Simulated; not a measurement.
# LaHg: response to strain

Aim: deform LaHg (equal xy, yz and zx engineering shear strains of +1.5 %) and compute stress, forces and field gradients with LAPW, PAW and all-electron datasets made for the crystal.

Program: an electronic-structure code. Level of theory: DFT PBE, scalar-relativistic. These are calculated values, not measurements.

## 1. Starting point

It takes space group Pm-3m (No. 221, cubic). The conventional cell has a = 3.837 Å, b = 3.837 Å, c = 3.837 Å, α = 90.00°, β = 90.00°, γ = 90.00°. Around La (site symmetry m-3m) lie 8 Hg at 3.32 Å. Hg (site symmetry m-3m) is surrounded by 8 La at 3.32 Å.

As a file:

```
La Hg
1.0
     3.83700    0.00000    0.00000
     0.00000    3.83700    0.00000
     0.00000    0.00000    3.83700
La Hg
1 1
Cartesian
  1.9185 1.9185 1.9185
  0.0000 0.0000 0.0000
```

Atoms are numbered in the order of the input: La1, Hg2.

## 2. The deformed structure

Space group Pm-3m before, R-3m after.

## 3. All-electron LAPW

input.yaml

```yaml
crystal:
  lattice:
    - [3.837, 0.0287775, 0.0287775]
    - [0.0287775, 3.837, 0.0287775]
    - [0.0287775, 0.0287775, 3.837]
  atoms:
    - { symbol: La, position: [0.5, 0.5, 0.5] }
    - { symbol: Hg, position: [0.0, 0.0, 0.0] }
kpoints:
  mp_grid: { grid: [11, 11, 11] }
scf:
  occupations: { method: fermi_dirac, width: 0.08 }
hamiltonian:
  xc: pbe
  pseudopotentials: { kind: all_electron, lapw: { basis_error: 0.001 } }
output:
  forces: true
  stress: true
  eigenvalues: true
```

Command:

```sh
$ dft run input.yaml --threads 1 --pin off --max-ram 2048MiB --backend cpu --events-out ev --progress --plain --runs-dir out
```

The log of the run (excerpt; [...] marks lines left out):

```text
LAPW: plane waves up to 6.572 Å⁻¹, error target 1.0e-3 eV per atom; small_component_spin mean_spin; La in spheres of 1.589 Å, 29 of its electrons in bands, Dirac shells []; Hg in spheres of 1.717 Å, 34 of its electrons in bands, Dirac shells []
[...]
Pseudopotentials: kind: all_electron
Pseudopotential: La, LAPW, valence charge 29, Koelling and Harmon's equation, gaussian nucleus
Pseudopotential: Hg, LAPW, valence charge 34, Koelling and Harmon's equation, gaussian nucleus
Functional definition: PBE
[...]
Crystal: 2 atoms, lattice volume = 56.481 Å³
Basis set: ecut = 164.55440404387465 eV, 257 PW (Γ), exchange–correlation at level 2
Bands: 38, of which v1, the nominal top of the filled ones, is band 32 counted from 1 (31 counted from 0)
Symmetry: 12 space group operations
Space group: R-3m (ITA 166), of the structure as read, at distance tolerance 3.8e-5 Å
k-points: 146 of 1331
[...]
SCF iter   1: F=—  HF=-764939.563347 eV  |F-HF|=—  |Δ(HF+E_count)|=         —  Δρ=1.45e-2  dr2=2.75e-1  ethr=4.36e-4  ⟨swp⟩=2.1  Hψ=34362  notcnv=0
[...]
the basis was enlarged: its passes take 59.4 KiB over the memory plan, 1 of 1 planned eigensolver slots
[...]
SCF iter  11: F=-764939.051347 eV  HF=-764939.051347 eV  |F-HF|=8.65e-8  |Δ(HF+E_count)|=   2.28e-8  Δρ=3.98e-6  dr2=2.57e-8  ethr=1.10e-10  ⟨swp⟩=2.0  Hψ=17575  notcnv=0
[...]
SCF converged after 11 iterations
Free energy (F): -764939.051347 eV
[...]
E sigma→0 (E₀):  -764939.022604 eV
Entropy (-TS):   -0.057486 eV (-28.743 meV/atom)
Fermi energy:    17.259476 eV
[...]
--- Forces (eV/Å), atoms counted from 1 ---
  atom   1  La    -0.00000000    -0.00000000     0.00000000
  atom   2  Hg    -0.00000000    -0.00000000    -0.00000000
[...]
--- Stress (GPa, compression-positive) ---
        3.568649      -0.399557      -0.399557
       -0.399557       3.568649      -0.399557
       -0.399557      -0.399557       3.568649
  P = ⅓ Tr σ = 3.5686 GPa (35.686 kbar)
--- Band table (eV; the first three rows and the last of 146) ---
[...]
```

Wall time 65 s (1 thread of Arm Neoverse V1, shared host); peak memory 0.58 GiB.

This run gives: pressure 3.57 GPa; no gap.

## 4. PAW with frozen cores

Changes to input.yaml since step 3:

```diff
@@ -14,3 +14,3 @@
   xc: pbe
-  pseudopotentials: { kind: all_electron, lapw: { basis_error: 0.001 } }
+  pseudopotentials: { kind: paw }
 output:
@@ -19 +19,2 @@
   eigenvalues: true
+  efg: { contact_densities: true }
```

Command:

```sh
$ dft run input.yaml --threads 1 --pin off --max-ram 2048MiB --backend cpu --events-out ev --progress --plain --runs-dir out
```

The log of the run (excerpt; [...] marks lines left out):

```text
La, Hg: output.efg is read without spin–orbit coupling, which moves field gradients at and beside such atoms by some per cent and up to a factor of two; PAW files take it under magnetization.noncollinear and magnetization.spin_orbit
[...]
Pseudopotentials: kind: paw
Pseudopotential: La, paw, valence charge 11, recommended cutoff 420 eV (normal)
Pseudopotential: Hg, paw, valence charge 20, recommended cutoff 420 eV (normal)
Functional definition: PBE
[...]
Crystal: 2 atoms, lattice volume = 56.481 Å³
Basis set: ecut = 420 eV, 1087 PW (Γ), exchange–correlation on 54×54×54 points (8 copies of the dense FFT grid, shifted against one another)
Bands: 20, of which v1, the nominal top of the filled ones, is band 16 counted from 1 (15 counted from 0)
Symmetry: 12 space group operations
Space group: R-3m (ITA 166), of the structure as read, at distance tolerance 3.8e-5 Å
k-points: 146 of 1331
[...]
  atom   2  Hg     0.00000000     0.00000000     0.00000000
[...]
--- Stress (GPa, compression-positive) ---
        3.552698      -0.399906      -0.399906
       -0.399906       3.552698      -0.399906
       -0.399906      -0.399906       3.552698
  P = ⅓ Tr σ = 3.5527 GPa (35.527 kbar)
--- PAW observables at the nuclei: V_zz in 10²¹ V/m², potentials from the cell's mean, atoms counted from 1 ---
  atom   1  La V_zz =    +0.416169   η = 0.0000   by run symmetry: allowed
            electrostatic potential = -9879.046546 V   contact ρ = 2247095.605165 e/Å³
  atom   2  Hg V_zz =    -2.051163   η = 0.0000   by run symmetry: allowed
            electrostatic potential = -16794.506422 V   contact ρ = 14129638.936620 e/Å³
--- Band table (eV; the first three rows and the last of 146) ---
  k-point 0: bands = ["-101.4452", "-49.8657", "-49.8657", "-49.8510", "-19.0951", "-2.5394", "-2.5394", "-2.5137", "6.3002", "6.3002", "6.7276", "6.7276", "6.7793", "6.8982", "13.9192", "13.9192", "15.4127", "15.4313", "15.4313", "15.5353"]
[...]
```

It took 12 s on 1 thread of Arm Neoverse V1, shared host; peak memory 0.49 GiB.

Read from it: pressure 3.55 GPa; no gap; Vzz La1 0.42 (η = 0.00), Hg2 -2.05 (η = 0.00) (10²¹ V/m²).

## 5. All-electron PAW on datasets made for the crystal

Changes to input.yaml since step 4:

```diff
@@ -14,3 +14,3 @@
   xc: pbe
-  pseudopotentials: { kind: paw }
+  pseudopotentials: { kind: all_electron, datasets: crystal }
 output:
```

Command:

```sh
$ dft run input.yaml --threads 1 --pin off --max-ram 2048MiB --backend cpu --events-out ev --progress --plain --runs-dir out
```

The log of the run (excerpt; [...] marks lines left out):

```text
[...]
band count auto-derived: 24 (N_el = 23.0; filled up to band 12; 16 by the electrons, moments and atoms)
La, Hg: output.efg is read without spin–orbit coupling, which moves field gradients at and beside such atoms by some per cent and up to a factor of two; PAW files take it under magnetization.noncollinear and magnetization.spin_orbit
[...]
Pseudopotentials: kind: all_electron
Pseudopotential: La, paw, valence charge 11, recommended cutoff 260 eV (normal), Koelling and Harmon's equation, gaussian nucleus
Pseudopotential: Hg, paw, valence charge 12, recommended cutoff 260 eV (normal), Koelling and Harmon's equation, gaussian nucleus
Functional definition: PBE
[...]
Crystal: 2 atoms, lattice volume = 56.481 Å³
Basis set: ecut = 260 eV, 527 PW (Γ), exchange–correlation on 48×48×48 points (8 copies of the dense FFT grid, shifted against one another)
[...]
  atom   2  Hg     0.00000000     0.00000000    -0.00000000
[...]
--- Stress (GPa, compression-positive) ---
        3.569212      -0.399581      -0.399581
       -0.399581       3.569212      -0.399581
       -0.399581      -0.399581       3.569212
  P = ⅓ Tr σ = 3.5692 GPa (35.692 kbar)
--- PAW observables at the nuclei: V_zz in 10²¹ V/m², potentials from the cell's mean, atoms counted from 1 ---
  atom   1  La V_zz =    +0.430610   η = 0.0000   by run symmetry: allowed
            electrostatic potential = -9879.193939 V   contact ρ = 2246668.188920 e/Å³
  atom   2  Hg V_zz =    -2.048033   η = 0.0000   by run symmetry: allowed
            electrostatic potential = -16794.485584 V   contact ρ = 14120916.788432 e/Å³
--- Band table (eV; the first three rows and the last of 146) ---
  k-point 0: bands = ["-15.8026", "0.7514", "0.7514", "0.7772", "9.5895", "9.5895", "10.0175", "10.0175", "10.0684", "10.1880", "17.2084", "17.2084", "18.7190", "18.7378", "18.7378", "18.8438", "18.8438", "18.8493", "19.0627", "21.5623", "21.5857"]
[...]
```

It took 34 s on 1 thread of Arm Neoverse V1, shared host; peak memory 0.72 GiB.

Read from it: pressure 3.57 GPa; no gap; Vzz La1 0.43 (η = 0.00), Hg2 -2.05 (η = 0.00) (10²¹ V/m²).

## 6. Stress and forces compared

Stress (GPa, compression positive):

```
          method    xx    yy    zz     yz     xz     xy
            LAPW  3.57  3.57  3.57  -0.40  -0.40  -0.40
             PAW  3.55  3.55  3.55  -0.40  -0.40  -0.40
crystal datasets  3.57  3.57  3.57  -0.40  -0.40  -0.40
```

| method | pressure (GPa) | Vzz La1 (10²¹ V/m²) | Vzz Hg2 (10²¹ V/m²) | SCF cycles, by the record's count | time |
| --- | --- | --- | --- | --- | --- |
| LAPW | 3.57 | – | – | 11 | 65 s |
| PAW | 3.55 | 0.42 | -2.05 | 6 | 12 s |
| crystal datasets | 3.57 | 0.43 | -2.05 | 9 | 34 s |

## 7. Summary of results

| quantity | value |
| --- | --- |
| pressure | LAPW 3.57, PAW 3.55, crystal datasets 3.57 GPa |
| largest shear or deviatoric stress (LAPW) | 0.40 GPa |

What this shows: The largest part of the stress beyond the pressure is 0.40 GPa in size; the atoms are carried along and not relaxed. No run of the undeformed cell stands beside it, so pressure and stress hold what the given cell had before the change, as far as its symmetry allows. PAW: stress within 0.02 GPa of LAPW. Crystal datasets: stress within 0.01 GPa of LAPW. Spin-orbit coupling is left out, though the cell holds Hg; in elements this heavy it can shift bands and gaps by tenths of an eV.
